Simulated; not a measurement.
**Bands of CaSn3**

```
Ca Sn
1.0
     4.74167    0.00000    0.00000
     0.00000    4.74167    0.00000
     0.00000    0.00000    4.74167
Ca Sn
1 3
Direct
  0.00000 0.00000 0.00000
  0.00000 0.50000 0.50000
  0.50000 0.50000 0.00000
  0.50000 0.00000 0.50000
```

Atom numbers follow the list: Ca1, Sn2, Sn3, Sn4.

The cell is the one relaxed in the Materials Project (mp-11290), not relaxed further here; entries there can be hypothetical.

No spin–orbit coupling, which matters for the heavy atoms here.

All numbers below come from DFT, PBEsol, all-electron LAPW, scalar-relativistic.

The runs use a Γ-centred 8×8×8 k mesh, Fermi–Dirac smearing of 0.05 eV, basis error target 0.5 meV/atom, no spin polarisation.

Points in fractions of the reciprocal vectors of this cell: Γ (0, 0, 0), X (0, 0.5, 0), M (0.5, 0.5, 0), R (0.5, 0.5, 0.5). The path joins them by straight lines in the order Γ–X–M–Γ–R–X–R–M; legs that retrace an earlier one aren't tabulated. Energies are in eV from the Fermi level.

Task: List the levels at M between -5 and 2.5 eV.

Result: -4.15, -0.62 (×2), -0.59, 0.14, 0.72 (×2).

Task: List the levels at R between -5 and 2.5 eV.

Result: -4.66, -3.39 (×3), 1.20.

Task: List the levels at X between -5 and 2.5 eV.

Result: -4.40, -2.07 (×2), -1.00, -0.11 (×2), 0.33, 0.83.

Task: What is the band gap?

Result: none: bands cross the Fermi level, a metal.

The run behind this (4 atoms in its input) took 92 s of wall time on one thread of Arm Neoverse V1. The command was `dft run input.yaml --threads 1 --pin off --max-ram 4096MiB --backend cpu --events-out ev --progress --plain --runs-dir out`. The host was shared, and the program was a development build.
